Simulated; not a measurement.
Settings and field gradients in Ba3MgTa2O9

Cell: a computed structure from the Materials Project (it need not be an observed phase), atoms as given.

Space group P-3m1 (No. 164); a = 5.8434, c = 7.1787 Å, γ = 120.00°.

```
site  Wyckoff  site symmetry       x       y       z
 Ba1       2d            3m.  0.3333  0.6667  0.6641
 Ba2       1a           -3m.  0.0000  0.0000  0.0000
  Mg       1b           -3m.  0.0000  0.0000  0.5000
  Ta       2d            3m.  0.3333  0.6667  0.1768
  O7       6i            .m.  0.8279  0.1721  0.6754
 O13       3e          .2/m.  0.5000  0.0000  0.0000
```

One atom of each set is listed.

Reference run. All values are calculated (DFT, PBE, plane waves and PAW, scalar-relativistic, 420 eV cutoff, Γ-centred 5×5×3 k-points, Fermi–Dirac smearing 0.02 eV), not measured.

It gives V_zz (10²¹ V/m²) Ta 3.19 (η 0.00), O13 2.45 (η 0.04), Ba2 -0.66 (η 0.00), among others. Each of these runs changes the input as listed (caps on SCF iterations aside):

A. scf.occupations.method: fermi_dirac → methfessel_paxton; scf.occupations.width: 0.02 → 0.025; hamiltonian.xc: pbe → lda
B. hamiltonian.xc: pbe → revpbe; scf.mixing.algorithm: not typed → broyden; scf.mixing.beta: not typed → 0.5; scf.mixing.ndim: not typed → 2

(1) Which of these changes matter for the gradients?

Answers

(1) 

| run | Ta V_zz (η) | O13 V_zz (η) | Ba2 V_zz (η) | largest change of a gradient tensor, all atoms | note |
| --- | --- | --- | --- | --- | --- |
| A | 3.27 (0.00) | 2.26 (0.04) | -0.63 (0.00) | 0.21 | converged; another functional |
| B | 3.15 (0.00) | 2.55 (0.04) | -0.64 (0.00) | 0.10 | converged; another functional |

Run A moves them most, on O13 (V_zz from 2.45 to 2.26); against its own size the tensor moves most on O7 among sites above 0.3 (by 0.18, V_zz from 0.60 to 0.51).

In run A the shift comes from hamiltonian.xc: the other keys steer the path to self-consistency or leave the density as it is (the gap is far wider than the smearing).

In run B the shift comes from hamiltonian.xc: the other keys steer the path to self-consistency or leave the density as it is.

On the reference run: Without spin–orbit coupling the gradients at and beside Ta can be off by some per cent, at some sites by more. With these PAW files V_zz is typically within 2 to 3 % of all-electron values, but misses above 10 % occur on Ta.

Cost: 3 timed runs behind this (inputs of 15 atoms) took 17 to 18 s of wall time each, on one thread of Arm Neoverse V2. Launch command: `dft run input.yaml --threads 1 --pin off --max-ram 2560MiB --backend cpu --events-out ev --progress --plain --runs-dir out`. The hosts were shared, and the program was a development build.
